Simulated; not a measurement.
Runs of the program on YN. It takes space group Fm-3m (No. 225, cubic). Conventional cell: a = 4.877 Å, b = 4.877 Å, c = 4.877 Å, α = 90.00°, β = 90.00°, γ = 90.00°. Around Y (site symmetry m-3m) lie 6 N at 2.44 Å. N (site symmetry m-3m) is surrounded by 6 Y at 2.44 Å.

```csv
task,level,potentials or basis,U,k mesh,cutoff (eV),smearing,basis error allowed,mesh quality,gap on the mesh (eV),pressure (GPa),V0 of scaled cells (Å³/atom),B0 (GPa)
single point,PBE,"all-electron LAPW, scalar-relativistic",-,5 × 5 × 5,216,fermi-dirac 0.03 eV,0.003 eV/atom,coarse,0.34,(d),-,-
band structure,LDA,"all-electron LAPW, scalar-relativistic",-,9 × 9 × 9,245,fermi-dirac 0.05 eV,0.001 eV/atom,not flagged,0.15,-5.9,-,-
equation of state,PBE,"all-electron LAPW, scalar-relativistic",-,9 × 9 × 9,-,fermi-dirac 0.05 eV,0.0005 eV/atom,not flagged,-,-,14.76,159
single point,PBE,"all-electron LAPW, scalar-relativistic",-,9 × 9 × 9,246,gaussian 0.1 eV,0.001 eV/atom,not flagged,0.24,3.0,-,-
equation of state,PBEsol,"all-electron LAPW, scalar-relativistic",-,9 × 9 × 9,-,fermi-dirac 0.05 eV,0.0005 eV/atom,not flagged,-,-,14.32,171
single point,PBE,all-electron PAW datasets made for the crystal,-,6 × 6 × 6,280,fermi-dirac 0.05 eV,-,not flagged,0.17,3.1,-,-
electric field gradients,PBE,all-electron PAW datasets made for the crystal,-,9 × 9 × 9,280,fermi-dirac 0.05 eV,-,not flagged,0.24,3.0,-,-
density of states,PBEsol+U,"all-electron LAPW, scalar-relativistic",Y d U = 2 eV,9 × 9 × 9,246,fermi-dirac 0.05 eV,0.001 eV/atom,not flagged,0.56,1.2,-,-
band structure,PBEsol,all-electron PAW datasets made for the crystal,-,9 × 9 × 9,280,fermi-dirac 0.05 eV,-,not flagged,(a),(b),-,-
Wannier functions,PBE,all-electron PAW datasets made for the crystal,-,9 × 9 × 9,310,fixed,-,not flagged,0.24,3.0,-,-
single point,PBE,"all-electron LAPW, scalar-relativistic",-,6 × 6 × 6,227,fermi-dirac 0.04 eV,0.002 eV/atom,not flagged,0.17,3.1,-,-
density of states,PBEsol+U,"all-electron LAPW, scalar-relativistic",Y d U = 4 eV,9 × 9 × 9,246,fermi-dirac 0.05 eV,0.001 eV/atom,not flagged,1.03,(c),-,-
```

Alike in all rows: no spin polarisation; cell as given.

Fill in the values left out.

(a) 0.16; (b) -2.1; (c) 4.7; (d) 3.3.

Caveats: some runs use coarse meshes; an odd mesh through Γ misses points on the zone boundary, where band edges often lie (some runs); U is the effective U less J, on atomic orbitals that reach past the spheres (some runs).

A k mesh can miss the band edges, and the runs leave out spin-orbit coupling on Y.

Not every run made on this cell is shown here.

Cost: 12 timed runs behind this (inputs of 2 atoms) took 0.8 to 49 s of wall time each (median 5.9 s), on one thread of various AMD EPYC, Arm Neoverse and Intel Xeon processors. Among them: PBE single point (4 runs), 0.8 to 5 s each; PBEsol band structure, 10 s; LDA band structure, 12 s; PBE equation of state, 42 s; PBEsol equation of state, 49 s. This isn't a like-for-like benchmark. The hosts were shared, and the program was a development build.
